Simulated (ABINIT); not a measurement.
# ZrGeTe (P4/nmm) in ABINIT: reference runs

Aim: a first look at ZrGeTe with PBE, on the cell as given and on a disturbed one.

Program: ABINIT 10.8.3 (patched build). These are calculated values, not measurements. Logs are shortened: lines on timing, memory, paths and dates and some standing lists are left out, and cuts for length are marked. The log counts tension as positive stress, the text compression.

## 1. The structure

It takes space group P4/nmm (No. 129, tetragonal). Conventional cell: a = 3.866 Å, b = 3.866 Å, c = 8.599 Å, α = 90.00°, β = 90.00°, γ = 90.00°. Around Te (site symmetry 4mm) lie 5 Zr at 2.93 to 3.26 Å. Zr (site symmetry 4mm) has 4 Ge at 2.88 Å and 5 Te at 2.93 to 3.26 Å as nearest neighbours. Ge (site symmetry -4m2) has 4 Ge at 2.73 Å and 4 Zr at 2.88 Å as nearest neighbours.

## 2. Single point, PBE

Contents of run.abi:

```
# Pseudopotentials
pp_dirpath "./"
pseudos "Te.GGA_PBE-JTH.xml, Zr.GGA_PBE-JTH.xml, Ge.GGA_PBE-JTH.xml"

# Structure
structure "poscar:POSCAR"
natom 6

# Plane-wave basis
ecut 598.650497 eV
pawecutdg 44.0

# k points
kptopt 1
ngkpt 7 7 3
nshiftk 1
shiftk 0.0 0.0 0.0

# Exchange and correlation
ixc 11

# Bands and occupations
nband 39
occopt 3
tsmear 0.00183747

# SCF cycle
nstep 100
tolvrs 1.0e-9

# Output
iomode 3
prtwf 0
prtden 0
prteig 0
prtebands 0
enunit 2
```

Contents of POSCAR:

```
ZrGeTe
1.0
    3.8660000000      0.0000000000      0.0000000000
    0.0000000000      3.8660000000      0.0000000000
    0.0000000000      0.0000000000      8.5990000000
Te Zr Ge
2 2 2
Direct
    0.5000000000      0.0000000000      0.3720000000  Te
    0.0000000000      0.5000000000      0.6280000000  Te
    0.5000000000      0.0000000000      0.7510000000  Zr
    0.0000000000      0.5000000000      0.2490000000  Zr
    0.5000000000      0.5000000000      0.0000000000  Ge
    0.0000000000      0.0000000000      0.0000000000  Ge
```

Potentials or basis: JTH PAW PBE v2.0.

The run is started by

```console
> abinit run.abi > log 2>&1
```

run.abo:

```text
.Version 10.8.3 of ABINIT
 Symmetries : space group P4/n m m (#129); Bravais tP (primitive tetrag.)
================================================================================
 Values of the parameters that define the memory need of the present run
     intxc =       0    ionmov =       0      iscf =      17    lmnmax =      18
     lnmax =       6     mgfft =      72  mpssoang =       3    mqgrid =    4853
     natom =       6  nloc_mem =       2    nspden =       1   nspinor =       1
    nsppol =       1      nsym =      16    n1xccc =       1    ntypat =       3
    occopt =       3   xclevel =       2
       mpw =        4290          nfft =       73728          nkpt =          20
 PAW method is used; the additional fine FFT grid is defined by:
   mgfftf=       100    nfftf =    202500
================================================================================
================================================================================

--------------------------------------------------------------------------------
------------- Echo of variables that govern the present computation ------------
--------------------------------------------------------------------------------
 -outvars: echo values of preprocessed input variables --------
            acell      1.0000000000E+00  1.0000000000E+00  1.0000000000E+00 Bohr
              amu      1.27600000E+02  9.12240000E+01  7.26100000E+01
             ecut      2.20000000E+01 Hartree
           enunit           2
              ixc          11
         kptrlatt        7    0    0      0    7    0      0    0    3
          kptrlen      4.87492649E+01
            natom           6
            nband          39
            ngfft          32      32      72
          ngfftdg          45      45     100
             nkpt          20
            nstep         100
             nsym          16
           ntypat           3
           occopt           3
        pawecutdg      4.40000000E+01 Hartree
         pawxcdev           0
           prtden           0
        prtebands           0
           prteig           0
            prtwf           0
            rprim      7.3056812028E+00  0.0000000000E+00  0.0000000000E+00
                       0.0000000000E+00  7.3056812028E+00  0.0000000000E+00
                       0.0000000000E+00  0.0000000000E+00  1.6249754957E+01
          spgroup         129
           tolvrs      1.00000000E-09
           tsmear      1.83747000E-03 Hartree
            typat      1  1  2  2  3  3
           useylm           1
           xangst      1.9330000000E+00  0.0000000000E+00  3.1988280000E+00
                       0.0000000000E+00  1.9330000000E+00  5.4001720000E+00
                       1.9330000000E+00  0.0000000000E+00  6.4578490000E+00
                       0.0000000000E+00  1.9330000000E+00  2.1411510000E+00
                       1.9330000000E+00  1.9330000000E+00  0.0000000000E+00
                       0.0000000000E+00  0.0000000000E+00  0.0000000000E+00
[... 218 lines left out ...]
 Eigenvalues (   eV  ) for nkpt=  20  k points:
 kpt#   1, nband= 39, wtk=  0.00680, kpt=  0.0000  0.0000  0.0000 (reduced coord)
 -45.53457  -45.53416  -23.58847  -23.58847  -23.58762  -23.58762  -23.57926  -23.56043
 -20.60719  -20.52416  -20.41740  -20.40972  -20.40972  -20.38331  -20.34658  -20.34658
 -20.30711  -20.30459   -9.50795   -7.78104   -7.32690   -1.05782   -0.49693   -0.30510
   0.82699    0.82699    1.50103    1.50103    1.79576    2.75553    2.75553    3.60644
   3.82373    4.10728    4.91528    5.02503    5.38005    5.38005    7.16380
 prteigrs : prtvol=0 or 1, do not print more k-points.

--- !EnergyTerms
iteration_state     : {dtset: 1, }
comment             : Components of total free energy in Hartree
kinetic             :  4.23214071114758E+01
hartree             :  8.80468615312715E+01
xc                  : -2.64142822083884E+01
Ewald energy        : -1.69424393744704E+02
psp_core            :  2.15513708630855E+01
local_psp           : -2.73782155447009E+02
PAW spherical_terms :  1.47069449976982E+01
internal            : -3.02994246896570E+02
'-kT*entropy'       : -4.74528509789835E-04
total_energy        : -3.02994721425079E+02
total_energy_eV     : -8.24490639519125E+03
...

--- !EnergyTermsDC
iteration_state     : {dtset: 1, }
comment             : '"Double-counting" decomposition of free energy'
band_energy         : -3.33277024742177E+01
Ewald energy        : -1.69424393744704E+02
psp_core            :  2.15513708630855E+01
xc_dc               : -8.70898091947822E+01
PAW spherical_terms : -3.47037210194953E+01
internal            : -3.02994255570113E+02
'-kT*entropy'       : -4.74528509789835E-04
total_energy_dc     : -3.02994730098623E+02
total_energy_dc_eV  : -8.24490663121040E+03
...

--- !EnergyTermsWithPAWCore
iteration_state     : {dtset: 1, }
comment             : 'Components of total free energy, including PAW core contributions'
Total energy        : -2.49849597925423E+04
Total energy DC     : -2.49849598012159E+04
Total energy (eV)   : -6.79875391255174E+05
Total energy DC (eV): -6.79875391491194E+05
...

 Cartesian components of stress tensor (hartree/bohr^3)
  sigma(1 1)= -9.47416255E-05  sigma(3 2)=  0.00000000E+00
  sigma(2 2)= -9.47416255E-05  sigma(3 1)=  0.00000000E+00
  sigma(3 3)= -9.34762145E-05  sigma(2 1)=  0.00000000E+00

-Cartesian components of stress tensor (GPa)         [Pressure=  2.7750E+00 GPa]
- sigma(1 1)= -2.78739486E+00  sigma(3 2)=  0.00000000E+00
- sigma(2 2)= -2.78739486E+00  sigma(3 1)=  0.00000000E+00
- sigma(3 3)= -2.75016518E+00  sigma(2 1)=  0.00000000E+00

== END DATASET(S) ==============================================================
================================================================================

 -outvars: echo values of variables after computation  --------
            acell      1.0000000000E+00  1.0000000000E+00  1.0000000000E+00 Bohr
           etotal     -3.0299473010E+02
            fcart     -0.0000000000E+00 -6.7486939558E-33  1.0056902741E-02
                      -0.0000000000E+00 -6.7486939558E-33 -1.0056902741E-02
                      -8.6383282635E-31 -8.7058152030E-31  5.4705955937E-03
                       8.6383282635E-31  8.9757629613E-31 -5.4705955937E-03
                      -0.0000000000E+00 -6.7486939558E-33 -3.2364012353E-31
                      -0.0000000000E+00 -6.7486939558E-33  6.4728024706E-32
            rprim      7.3056812028E+00  0.0000000000E+00  0.0000000000E+00
                       0.0000000000E+00  7.3056812028E+00  0.0000000000E+00
                       0.0000000000E+00  0.0000000000E+00  1.6249754957E+01
           strten     -9.4741625496E-05 -9.4741625496E-05 -9.3476214462E-05
                       0.0000000000E+00  0.0000000000E+00  0.0000000000E+00
           xangst      1.9330000000E+00  0.0000000000E+00  3.1988280000E+00
                       0.0000000000E+00  1.9330000000E+00  5.4001720000E+00
                       1.9330000000E+00  0.0000000000E+00  6.4578490000E+00
                       0.0000000000E+00  1.9330000000E+00  2.1411510000E+00
                       1.9330000000E+00  1.9330000000E+00  0.0000000000E+00
                       0.0000000000E+00  0.0000000000E+00  0.0000000000E+00
             xred      5.0000000000E-01  0.0000000000E+00  3.7200000000E-01
                       0.0000000000E+00  5.0000000000E-01  6.2800000000E-01
                       5.0000000000E-01  0.0000000000E+00  7.5100000000E-01
                       0.0000000000E+00  5.0000000000E-01  2.4900000000E-01
                       5.0000000000E-01  5.0000000000E-01  0.0000000000E+00
                       0.0000000000E+00  0.0000000000E+00  0.0000000000E+00
 Calculation completed.
```

It took 2.3 min on 1 thread of Arm Neoverse V2, shared host; peak memory 0.25 GiB.

Results:

- Free energy: -8244.9066 eV
- Pressure: 2.8 GPa
- Largest force: 0.517 eV/Å
- Band gap on the k mesh: none (metal or under the smearing width)
- Valence electrons inside the program's atomic spheres: Te 3.21; Zr 9.03; Ge 12.33, 12.34

Forces in eV/Å, atoms in the order of the input:
```
Te   0.000  0.000  0.517
Te   0.000  0.000 -0.517
Zr   0.000  0.000  0.281
Zr   0.000  0.000 -0.281
Ge   0.000  0.000  0.000
Ge   0.000  0.000  0.000
```

Levels at points of the mesh, in eV from the Fermi level:
```csv
k point,band 29,band 30,band 31,band 32,band 33,band 34,band 35,band 36
"(0.00, 0.00, 0.00)",-2.13,-1.17,-1.17,-0.32,-0.10,0.18,0.99,1.10
```

## 3. Single point, PBE (atoms moved at random, drawn with an rms of 0.05 Å)

Edit run.abi of step 2 so:

```diff
@@ -5,7 +5,24 @@
 # Structure
-structure "poscar:POSCAR"
+acell 3.866 3.866 8.599 Angstrom
+rprim
+     1.0000000000     0.0000000000     0.0000000000
+     0.0000000000     1.0000000000     0.0000000000
+     0.0000000000     0.0000000000     1.0000000000
+ntypat 3
+znucl 52 40 32
 natom 6
+typat 1 1 2 2 3 3
+xred
+     0.5036640000     0.0032970000     0.3723110000
+    -0.0086490000     0.5083980000     0.6259330000
+     0.5071000000     0.0002950000     0.7487470000
+    -0.0052430000     0.4894250000     0.2450000000
+     0.5000840000     0.4993810000    -0.0076110000
+    -0.0052110000    -0.0043650000     0.0006590000
+chkprim 0
+chksymtnons 0
+tolsym 1.0e-6
 
 # Plane-wave basis
-ecut 598.650497 eV
+ecut 22.0
 pawecutdg 44.0
@@ -36,2 +53,2 @@
 prtebands 0
-enunit 2
+enunit 1
```

Potentials or basis: JTH PAW PBE v2.0.

The run is started by

```console
> abinit run.abi > log 2>&1
```

Wall time 18 min (1 thread of Arm Neoverse V2, shared host); peak memory 0.44 GiB.

The run converged. Its results:

```
Free energy                                           : -8244.8724 eV
Pressure                                              : 2.9 GPa
Largest force                                         : 0.773 eV/Å
Band gap on the k mesh                                : none (metal or under the smearing width)
Valence electrons inside the program's atomic spheres : Te 3.21; Zr 9.04, 9.02; Ge 12.35, 12.34
```

Forces on the atoms (eV/Å):
```
Te  -0.299 -0.288  0.317
Te   0.485 -0.253 -0.547
Zr  -0.510  0.182  0.224
Zr   0.273  0.402 -0.103
Ge  -0.098 -0.008  0.320
Ge   0.149 -0.035 -0.212
```

Stress tensor (GPa, compression positive):
```
 2.55 -0.02 -0.20
-0.02  3.12  0.01
-0.20  0.01  3.02
```

Levels at points of the mesh, in eV from the Fermi level:
```csv
k point,band 29,band 30,band 31,band 32,band 33,band 34,band 35,band 36
"(0.00, 0.00, 0.00)",-2.10,-1.16,-1.14,-0.28,-0.09,0.13,1.02,1.13
```
